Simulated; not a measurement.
# Band table of TiPd

```
CELL_PARAMETERS angstrom
3.17580 0.00000 0.00000
0.00000 3.17580 0.00000
0.00000 0.00000 3.17580
ATOMIC_POSITIONS crystal
Ti 0.50000 0.50000 0.50000
Pd 0.00000 0.00000 0.00000
```

Atom numbers follow the list: Ti1, Pd2.

The cell is the one relaxed in the Materials Project (mp-11546), not relaxed further here; entries there can be hypothetical.

Spin polarisation is left out, and whether a magnetic state lies lower isn't shown here.

Level of theory: DFT, LDA, all-electron LAPW, scalar-relativistic.

Numerical set-up: a Γ-centred 13×13×13 k mesh, Fermi–Dirac smearing of 0.05 eV, basis error target 0.5 meV/atom, no spin polarisation.

Path points, in fractions of the reciprocal vectors: Γ (0.000, 0.000, 0.000), X (0.000, 0.500, 0.000), M (0.500, 0.500, 0.000), R (0.500, 0.500, 0.500). Levels in eV from the Fermi level; bands 14 to 22, counted from the lowest band of the run. The gap is zero.

```
# k(1/Å) point b14 b15 b16 b17 b18 b19 b20 b21 b22
0.000 Γ -7.30 -5.10 -5.10 -3.00 -3.00 -3.00 0.44 0.44 2.12
0.071 - -7.28 -5.09 -5.08 -3.00 -3.00 -2.99 0.43 0.45 2.09
0.141 - -7.21 -5.06 -5.04 -3.01 -3.01 -2.98 0.39 0.46 1.99
0.212 - -7.10 -5.02 -4.98 -3.03 -3.03 -2.96 0.32 0.49 1.85
0.283 - -6.94 -4.96 -4.89 -3.06 -3.06 -2.93 0.23 0.51 1.68
0.353 - -6.74 -4.89 -4.78 -3.09 -3.09 -2.89 0.12 0.54 1.48
0.424 - -6.51 -4.81 -4.65 -3.12 -3.12 -2.85 -0.01 0.55 1.28
0.495 - -6.25 -4.71 -4.50 -3.15 -3.15 -2.81 -0.15 0.54 1.09
0.565 - -5.97 -4.61 -4.35 -3.18 -3.18 -2.77 -0.29 0.49 0.91
0.636 - -5.68 -4.51 -4.18 -3.21 -3.21 -2.72 -0.44 0.38 0.74
0.707 - -5.40 -4.42 -4.01 -3.24 -3.24 -2.68 -0.57 0.20 0.61
0.777 - -5.16 -4.33 -3.82 -3.26 -3.26 -2.65 -0.69 -0.04 0.50
0.848 - -4.98 -4.26 -3.65 -3.28 -3.28 -2.62 -0.79 -0.28 0.42
0.919 - -4.86 -4.22 -3.51 -3.29 -3.29 -2.61 -0.85 -0.47 0.37
0.989 X -4.82 -4.21 -3.45 -3.29 -3.29 -2.60 -0.87 -0.54 0.35
1.060 - -4.81 -4.20 -3.60 -3.30 -3.14 -2.63 -0.84 -0.57 0.38
1.131 - -4.78 -4.18 -3.80 -3.33 -2.93 -2.70 -0.76 -0.62 0.45
1.201 - -4.75 -4.13 -4.00 -3.37 -2.81 -2.69 -0.69 -0.63 0.56
1.272 - -4.72 -4.19 -4.03 -3.43 -2.95 -2.44 -0.76 -0.47 0.67
1.343 - -4.72 -4.38 -3.88 -3.49 -3.10 -2.16 -0.83 -0.28 0.78
1.413 - -4.74 -4.56 -3.68 -3.56 -3.25 -1.86 -0.88 -0.09 0.88
1.484 - -4.78 -4.72 -3.63 -3.43 -3.39 -1.54 -0.93 0.11 0.95
1.555 - -4.86 -4.82 -3.70 -3.53 -3.15 -1.19 -0.95 0.31 0.98
1.625 - -4.99 -4.87 -3.77 -3.64 -2.86 -0.96 -0.84 0.48 0.98
1.696 - -5.09 -4.91 -3.82 -3.75 -2.56 -0.95 -0.48 0.63 0.92
1.766 - -5.17 -4.95 -3.87 -3.83 -2.29 -0.91 -0.13 0.75 0.82
1.837 - -5.24 -4.97 -3.91 -3.89 -2.08 -0.84 0.18 0.69 0.83
1.908 - -5.27 -4.99 -3.93 -3.92 -1.94 -0.77 0.43 0.58 0.86
1.978 M -5.28 -5.00 -3.93 -3.93 -1.90 -0.73 0.53 0.53 0.86
2.078 - -5.26 -4.98 -3.92 -3.91 -1.99 -0.81 0.42 0.54 0.86
2.178 - -5.20 -4.95 -3.89 -3.83 -2.22 -1.08 0.22 0.57 0.82
2.278 - -5.12 -4.88 -3.84 -3.70 -2.54 -1.54 0.08 0.59 0.71
2.378 - -5.08 -4.77 -3.76 -3.54 -2.89 -2.08 0.01 0.57 0.59
2.478 - -5.11 -4.64 -3.68 -3.35 -3.26 -2.61 0.01 0.44 0.57
2.578 - -5.25 -4.54 -3.61 -3.58 -3.17 -3.01 0.08 0.35 0.55
2.678 - -5.51 -4.52 -3.94 -3.48 -3.22 -3.01 0.15 0.38 0.52
2.778 - -5.86 -4.58 -4.23 -3.37 -3.26 -2.90 0.16 0.50 0.59
2.878 - -6.24 -4.69 -4.49 -3.27 -3.21 -2.86 0.19 0.48 0.90
2.978 - -6.60 -4.82 -4.70 -3.18 -3.14 -2.87 0.24 0.47 1.25
3.078 - -6.90 -4.93 -4.87 -3.10 -3.07 -2.90 0.31 0.46 1.56
3.178 - -7.12 -5.02 -5.00 -3.05 -3.03 -2.95 0.38 0.45 1.84
3.278 - -7.26 -5.08 -5.07 -3.01 -3.01 -2.98 0.43 0.45 2.04
3.377 Γ -7.30 -5.10 -5.10 -3.00 -3.00 -3.00 0.44 0.44 2.12
3.500 - -7.23 -5.06 -5.06 -3.01 -3.01 -2.98 0.43 0.43 1.97
3.622 - -7.03 -4.96 -4.96 -3.06 -3.06 -2.93 0.40 0.40 1.61
3.745 - -6.70 -4.81 -4.81 -3.15 -3.15 -2.88 0.37 0.37 1.18
3.867 - -6.27 -4.60 -4.60 -3.27 -3.27 -2.90 0.37 0.37 0.86
3.989 - -5.75 -4.36 -4.36 -3.41 -3.41 -3.04 0.39 0.39 0.80
4.112 - -5.21 -4.11 -4.11 -3.56 -3.56 -3.27 0.43 0.43 1.03
4.234 - -4.72 -3.89 -3.89 -3.66 -3.66 -3.45 0.40 0.40 1.17
4.357 - -4.46 -3.94 -3.94 -3.49 -3.49 -3.35 0.23 0.23 1.27
4.479 - -4.46 -4.06 -4.06 -3.23 -3.23 -2.96 -0.04 -0.04 1.47
4.601 - -4.49 -4.16 -4.16 -2.96 -2.96 -2.52 -0.37 -0.37 1.72
4.724 - -4.48 -4.24 -4.24 -2.69 -2.69 -2.14 -0.72 -0.72 1.95
4.846 - -4.42 -4.29 -4.29 -2.40 -2.40 -1.88 -1.07 -1.07 2.14
4.968 - -4.36 -4.32 -4.32 -2.10 -2.10 -1.73 -1.42 -1.42 2.25
5.091 R -4.33 -4.33 -4.33 -1.85 -1.85 -1.69 -1.69 -1.69 2.29
5.191 - -4.35 -4.33 -4.32 -2.11 -1.99 -1.66 -1.59 -1.43 2.25
5.291 - -4.40 -4.31 -4.30 -2.42 -2.22 -1.57 -1.47 -1.11 2.14
5.391 - -4.47 -4.28 -4.25 -2.71 -2.50 -1.46 -1.36 -0.81 1.96
5.491 - -4.54 -4.24 -4.18 -2.99 -2.79 -1.35 -1.27 -0.53 1.73
5.590 - -4.59 -4.19 -4.09 -3.23 -3.10 -1.28 -1.19 -0.28 1.45
5.690 - -4.62 -4.12 -3.98 -3.45 -3.39 -1.28 -1.11 -0.08 1.15
5.790 - -4.61 -4.03 -3.91 -3.64 -3.61 -1.36 -1.04 0.08 0.83
5.890 - -4.56 -4.04 -3.92 -3.80 -3.57 -1.53 -0.96 0.19 0.50
5.990 - -4.46 -4.26 -3.93 -3.80 -3.40 -1.77 -0.89 0.17 0.27
6.090 - -4.45 -4.32 -4.03 -3.67 -3.19 -2.07 -0.81 -0.14 0.31
6.190 - -4.61 -4.14 -4.11 -3.53 -2.98 -2.39 -0.74 -0.43 0.34
6.290 - -4.73 -4.16 -3.93 -3.41 -2.79 -2.73 -0.66 -0.66 0.35
6.390 - -4.80 -4.19 -3.67 -3.33 -3.05 -2.65 -0.81 -0.58 0.35
6.490 X -4.82 -4.21 -3.45 -3.29 -3.29 -2.60 -0.87 -0.54 0.35
7.889 R -4.33 -4.33 -4.33 -1.85 -1.85 -1.69 -1.69 -1.69 2.29
7.959 - -4.35 -4.33 -4.33 -2.06 -1.85 -1.67 -1.67 -1.51 2.27
8.030 - -4.38 -4.31 -4.31 -2.36 -1.86 -1.62 -1.62 -1.31 2.19
8.101 - -4.44 -4.29 -4.29 -2.68 -1.86 -1.55 -1.55 -1.14 2.08
8.171 - -4.51 -4.26 -4.26 -3.01 -1.86 -1.44 -1.44 -1.01 1.94
8.242 - -4.60 -4.23 -4.23 -3.33 -1.87 -1.30 -1.30 -0.91 1.78
8.313 - -4.70 -4.19 -4.19 -3.64 -1.87 -1.14 -1.14 -0.84 1.61
8.383 - -4.81 -4.14 -4.14 -3.94 -1.88 -0.95 -0.95 -0.79 1.45
8.454 - -4.92 -4.20 -4.10 -4.10 -1.88 -0.76 -0.73 -0.73 1.31
8.525 - -5.02 -4.44 -4.05 -4.05 -1.89 -0.75 -0.50 -0.50 1.17
8.595 - -5.11 -4.63 -4.01 -4.01 -1.89 -0.74 -0.25 -0.25 1.06
8.666 - -5.18 -4.79 -3.98 -3.98 -1.89 -0.73 0.01 0.01 0.98
8.737 - -5.24 -4.90 -3.96 -3.96 -1.90 -0.73 0.25 0.25 0.91
8.807 - -5.27 -4.97 -3.94 -3.94 -1.90 -0.73 0.45 0.45 0.88
8.878 M -5.28 -5.00 -3.93 -3.93 -1.90 -0.73 0.53 0.53 0.86
```

Run time: the run behind this (2 atoms in its input) needed 37 s on one thread of Arm Neoverse V1, with a peak memory of 0.46 GiB. Command: `dft run input.yaml --threads 1 --pin off --max-ram 2048MiB --backend cpu --events-out ev --progress --plain --runs-dir out`. The host was shared with other jobs. The program was a development build.
